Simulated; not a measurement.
# Vacancy hop by nudged elastic band: CdAg

The command:

```bash
dft run input.yaml --threads 4 --pin off --max-ram 8192MiB --backend cpu --events-out ev --progress --plain --runs-dir out
```

Input:

```yaml
crystal:
  lattice:
    - [6.617962, 0.0, 0.0]
    - [0.0, 6.617962, 0.0]
    - [0.0, 0.0, 6.617962]
  atoms:
    - { symbol: Ag, position: [-0.00094091, 0.00226636, -0.00142309] }
    - { symbol: Cd, position: [0.25614766, 0.25418867, 0.25095607] }
    - { symbol: Ag, position: [0.00117353, -0.0016613, 0.49883898] }
    - { symbol: Cd, position: [0.2577056, 0.25016921, 0.75242891] }
    - { symbol: Ag, position: [0.00497638, 0.50019514, 0.0036045] }
    - { symbol: Cd, position: [0.24933691, 0.75413243, 0.24841073] }
    - { symbol: Cd, position: [0.24578678, 0.7488387, 0.75008449] }
    - { symbol: Ag, position: [0.49701328, 0.00345431, 0.00172611] }
    - { symbol: Cd, position: [0.74473135, 0.25038695, 0.25007841] }
    - { symbol: Ag, position: [0.49844612, -0.00681669, 0.49708803] }
    - { symbol: Cd, position: [0.74901229, 0.25346254, 0.74696095] }
    - { symbol: Ag, position: [0.49637122, 0.50121651, 0.0028085] }
    - { symbol: Cd, position: [0.75097513, 0.74888481, 0.25104583] }
    - { symbol: Ag, position: [0.50252914, 0.50406676, 0.50049142] }
    - { symbol: Cd, position: [0.75179089, 0.7496243, 0.75467219] }
kpoints:
  mp_grid: { grid: [2, 2, 2] }
magnetization:
  spin_polarized: false
scf:
  occupations: { method: fermi_dirac, width: 0.1 }
hamiltonian:
  pseudopotentials: { kind: paw }
  xc: pbe
basis:
  ecutwfc: 420
neb:
  images: 3
  relax_end_points: true
  climbing: true
  f_tol: 0.05
  max_iterations: 40
  order_check: false
  final_atoms:
    - { symbol: Ag, position: [-0.00094091, 0.00226636, -0.00142309] }
    - { symbol: Cd, position: [0.25614766, 0.25418867, 0.25095607] }
    - { symbol: Ag, position: [0.00062912, -0.49497083, 0.50527779] }
    - { symbol: Cd, position: [0.2577056, 0.25016921, 0.75242891] }
    - { symbol: Ag, position: [0.00497638, 0.50019514, 0.0036045] }
    - { symbol: Cd, position: [0.24933691, 0.75413243, 0.24841073] }
    - { symbol: Cd, position: [0.24578678, 0.7488387, 0.75008449] }
    - { symbol: Ag, position: [0.49701328, 0.00345431, 0.00172611] }
    - { symbol: Cd, position: [0.74473135, 0.25038695, 0.25007841] }
    - { symbol: Ag, position: [0.49844612, -0.00681669, 0.49708803] }
    - { symbol: Cd, position: [0.74901229, 0.25346254, 0.74696095] }
    - { symbol: Ag, position: [0.49637122, 0.50121651, 0.0028085] }
    - { symbol: Cd, position: [0.75097513, 0.74888481, 0.25104583] }
    - { symbol: Ag, position: [0.50252914, 0.50406676, 0.50049142] }
    - { symbol: Cd, position: [0.75179089, 0.7496243, 0.75467219] }
```

Origin of the cell: a database entry, scaled a little.

The cell is 2×2×2 cells of CdAg with one Ag taken out; atom 3 (Ag) hops into the empty site, 3.27 Å away before the end points are relaxed. All atoms were shaken by about 0.02 Å first.

Output (shortened):

```
Warning: neb: disabling space-group detection — the band's intermediate images generally break the endpoint symmetry, so no spatial operation reduces the k-mesh or symmetrises the density, ex […]
Pseudopotentials: kind: paw
Pseudopotential: Ag, paw, valence charge 19, recommended cutoff 420 eV (normal), Ag.paw
Pseudopotential: Cd, paw, valence charge 20, recommended cutoff 420 eV (normal), Cd.paw
Functional definition: PBE
  exchange = pbe_x(kappa = kappa, mu = beta*pi^2/3)
  correlation = pbe_c(beta = beta)
parallel-image band execution: 3 concurrent image workers
NEB image 0
Crystal: 15 atoms, lattice volume = 289.850 Å³
Basis set: ecut = 420 eV, 5695 PW (Γ), exchange–correlation on 90×90×90 points (8 copies of the dense FFT grid, shifted against one another)
Bands: 176, of which v1, the nominal top of the filled ones, is band 147 counted from 1 (146 counted from 0)
[… 6 lines left out …]
Initial density: superposition of atomic densities (neutral atoms: chi_scale 0, normalization atom), corrected by the library's trained network
Functional: x = pbe(κ = 0.804, μ = 0.219515), c = pbe(β = 0.066725)
SCF iter   1: F=—  HF=-119170.863092 eV  Δρ=2.19e-3  dr2=1.90e-2  defer=89
SCF iter   2: F=—  HF=-119170.871096 eV  Δρ=2.99e-3  dr2=2.58e-2  defer=98
SCF iter   3: F=—  HF=-119170.865348 eV  Δρ=1.12e-3  dr2=3.38e-3  defer=98
[… 2 lines left out …]
SCF iter   6: F=—  HF=-119170.864370 eV  Δρ=3.08e-5  dr2=3.28e-6  defer=98
SCF iter   7: F=—  HF=-119170.864369 eV  Δρ=7.68e-6  dr2=1.39e-7  defer=98
SCF iter   8: F=-119170.864369 eV  HF=-119170.864369 eV  Δρ=3.51e-6  dr2=2.46e-8
NEB iter   1: max|band force component| = 3.623e0 eV/Å  barrier→ = 4.1954 eV  barrier← = 4.1954 eV  Δτ_max = 0.2000 Å  (43 SCF iters)
NEB iter   2: max|band force component| = 8.542e-1 eV/Å  barrier→ = 1.7391 eV  barrier← = 1.7391 eV  Δτ_max = 0.1982 Å  (24 SCF iters)
NEB iter   3: max|band force component| = 3.066e-1 eV/Å  barrier→ = 1.2807 eV  barrier← = 1.2807 eV  CI = image 2  Δτ_max = 0.0438 Å  (25 SCF iters)
NEB iter   4: max|band force component| = 1.254e-1 eV/Å  barrier→ = 1.2448 eV  barrier← = 1.2448 eV  CI = image 2  Δτ_max = 0.0143 Å  (19 SCF iters)
NEB iter   5: max|band force component| = 5.153e-2 eV/Å  barrier→ = 1.2429 eV  barrier← = 1.2429 eV  CI = image 2  Δτ_max = 0.0056 Å  (16 SCF iters)
NEB iter   6: max|band force component| = 3.990e-3 eV/Å  barrier→ = 1.2425 eV  barrier← = 1.2425 eV  CI = image 2  Δτ_max = 0.0000 Å  (15 SCF iters)
--- NEB band (5 images, 6 band iterations, 142 SCF iterations, 52 more in tests of the images' electronic states and relaxations of end points) ---
  forward barrier  = 1.242519 eV
  backward barrier = 1.242537 eV
  lagrangian_above_aufbau_ev (what the smearing adds, to first order; not taken off the barriers): saddle image -0.086010 eV, end points -0.094567 and -0.094622 eV
  climbing image's point = of an order that was not read
  energies are F+E_penalty+E_count in eV, relative to image 0
  image     s (Å)  Δ vs image 0  max|band force component| (eV/Å)
      0    0.0000      0.000000                                 —
      1    0.9552      0.433354                          2.054e-3
  *   2    1.9103      1.242519                          3.990e-3
      3    2.8654      0.433290                          2.063e-3
      4    3.8206     -0.000018                                 —
```

The converged band:

| image | path over all atoms (Å) | ΔF (eV) | Ag x | y | z (Å) |
| --- | --- | --- | --- | --- | --- |
| 0 | 0.00 | 0.000 | 0.00 | 0.01 | 3.31 |
| 1 | 0.96 | 0.433 | 0.00 | -0.69 | 3.31 |
| 2 | 1.91 | 1.243 | 0.00 | -1.65 | 3.31 |
| 3 | 2.87 | 0.433 | 0.00 | -2.60 | 3.31 |
| 4 | 3.82 | 0.000 | 0.00 | -3.30 | 3.32 |

Relaxed start, forces in eV/Å:

```xyz
15
Lattice="6.618 0.000 0.000 0.000 6.618 0.000 0.000 0.000 6.618" Properties=species:S:1:pos:R:3:forces:R:3 pbc="T T T" image=0
Ag    0.002    0.016    0.002    0.000   -0.001    0.000
Cd    1.620    1.698    1.705    0.001   -0.001   -0.002
Ag   -0.002    0.006    3.314    0.000    0.000    0.000
Cd    1.622    1.700    4.920    0.000   -0.001    0.002
Ag    0.006    3.303    0.004    0.000    0.001    0.000
Cd    1.610    4.931    1.695    0.002    0.001   -0.001
Cd    1.612    4.929    4.929    0.002    0.001    0.001
Ag    3.311    0.005    0.003    0.000    0.000    0.000
Cd    5.002    1.701    1.702   -0.001   -0.001   -0.001
Ag    3.315   -0.005    3.313    0.000    0.001    0.000
Cd    5.001    1.703    4.923   -0.001   -0.001    0.001
Ag    3.308    3.315    0.005    0.001    0.000    0.000
Cd    5.012    4.927    1.692   -0.002    0.001    0.000
Ag    3.311    3.326    3.311    0.000   -0.001    0.000
Cd    5.011    4.926    4.933   -0.002    0.001    0.000
```

Highest image (2), forces in eV/Å:

```xyz
15
Lattice="6.618 0.000 0.000 0.000 6.618 0.000 0.000 0.000 6.618" Properties=species:S:1:pos:R:3:forces:R:3 pbc="T T T" image=2
Ag    0.001    0.021    0.004    0.000   -0.004    0.000
Cd    1.478    1.660    1.838    0.000    0.000    0.001
Ag    0.002   -1.648    3.314    0.001    0.000   -0.001
Cd    1.478    1.661    4.789    0.000    0.000   -0.001
Ag    0.003    3.302    0.005    0.000    0.004    0.000
Cd    1.847    4.971    1.469   -0.003    0.000    0.003
Cd    1.847    4.971    5.159   -0.003    0.000   -0.002
Ag    3.312    0.282    0.005    0.000    0.001    0.000
Cd    5.145    1.662    1.838    0.000    0.000    0.000
Ag    3.312    0.020    3.314    0.000   -0.003    0.000
Cd    5.145    1.663    4.789    0.000    0.000    0.000
Ag    3.310    3.040    0.005    0.000   -0.001    0.000
Cd    4.775    4.970    1.469    0.003    0.000    0.002
Ag    3.311    3.302    3.313   -0.001    0.003    0.000
Cd    4.775    4.969    5.159    0.002    0.000   -0.002
```

Relaxed end, forces in eV/Å:

```xyz
15
Lattice="6.618 0.000 0.000 0.000 6.618 0.000 0.000 0.000 6.618" Properties=species:S:1:pos:R:3:forces:R:3 pbc="T T T" image=4
Ag    0.003    0.018    0.006   -0.001   -0.001    0.000
Cd    1.619    1.622    1.706    0.001    0.002   -0.002
Ag    0.001   -3.301    3.316   -0.001    0.000    0.000
Cd    1.620    1.622    4.924    0.001    0.001    0.001
Ag    0.003    3.309    0.006   -0.001    0.001    0.000
Cd    1.611    5.013    1.699    0.002   -0.002   -0.002
Cd    1.612    5.013    4.932    0.002   -0.001    0.001
Ag    3.310    0.008    0.007    0.001    0.000    0.000
Cd    5.002    1.622    1.705   -0.001    0.001   -0.002
Ag    3.312   -0.001    3.315    0.000    0.001    0.000
Cd    5.002    1.622    4.926   -0.001    0.001    0.002
Ag    3.310    3.318    0.007   -0.001    0.000    0.000
Cd    5.011    5.013    1.697   -0.002   -0.001    0.000
Ag    3.312    3.326    3.315    0.000   -0.001    0.000
Cd    5.010    5.013    4.934   -0.001   -0.001    0.000
```

Barrier of this path: 1.24 eV forwards, 1.24 eV backwards, after 6 band iterations.

Caveats: no moments, though an odd count or open d shells may carry them; the k mesh is coarse if the cell is a metal; a small cell with a neutral vacancy and no spin, whose shape can make like sites unlike; the cell is held at a rescaled volume, and strain moves barriers; the hop was drawn among near neighbours and need not be the easiest path; few images and a loose tolerance, and neither the top nor the ends were tested for their order.

It ran for 71 s on 4 threads of AMD EPYC 9R45 96-Core Processor (Zen 5), with other jobs on the host, peak memory 2 GiB, from the program's own first density.
